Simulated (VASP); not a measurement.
# Al2O3 in VASP: convergence with ENCUT

The system is Al2O3.

```
Al O
1.0
     2.88432    0.00000    0.00000
    -1.44216    2.49790    0.00000
     0.00000    0.00000    9.33675
Al O
2 3
Direct
  0.99945 0.99574 0.84939
  0.00398 0.99527 0.14990
  0.33127 0.67007 0.77698
  0.66659 0.33670 0.00115
  0.33841 0.66696 0.22174
```

The cell comes from a database or a generator and needn't be the stable form of this composition.

The cell isn't the ideal one: atoms moved at random, drawn with an rms of 0.02 Å.

| Quantity | Value |
| --- | --- |
| Program | VASP 6.6.1 |
| Task | single point |
| Functional | PBE |
| Potentials or basis | VASP PAW PBE potentials, release 64 (Al, O_s) |
| Cutoff | 200 eV |
| k mesh | 8 × 8 × 3 |
| Occupations | gaussian, width 0.02 eV |
| Spin | no spin polarisation |

These are the settings of the first run; the series varies ENCUT, with any setting tied to it.

Hardware: 1 thread of Intel(R) Xeon(R) 6975P-C (Granite Rapids) (shared host).

**Question.** The values tried are 200 eV, 250 eV, 300 eV, 350 eV, 400 eV, 450 eV, 500 eV, 600 eV, 800 eV, loosest first. From which on does the gap on the mesh stay within 0.01 eV of the tightest run that finished?

**Answer.** From 300 eV on.

```csv
ENCUT,"energy less the tightest run, at zero smearing (meV/atom)",largest force (eV/Å),gap on the mesh (eV),SCF cycles,CPU time (s),peak memory (GiB)
200 eV,24.50,0.470,4.732,15,13,0.13
250 eV,-17.85,0.434,4.773,20,19,0.14
300 eV,7.52,0.422,4.759,26,31,0.16
350 eV,8.31,0.421,4.753,25,51,0.18
400 eV,4.98,0.421,4.754,34,85,0.21
450 eV,2.48,0.421,4.758,22,64,0.21
500 eV,1.20,0.421,4.758,27,98,0.25
600 eV,0.36,0.421,4.757,24,110,0.27
800 eV,0.00,0.421,4.757,24,210,0.37
```

Against the tightest run, the energy stays within 1 meV/atom from 600 eV on; the largest force stays within 0.005 eV/Å from 300 eV on. The tightest run that finished is the yardstick and may itself not be fully converged.

Caveat, for the tightest run too: an odd mesh through Γ misses points on the zone boundary, where band edges often lie.
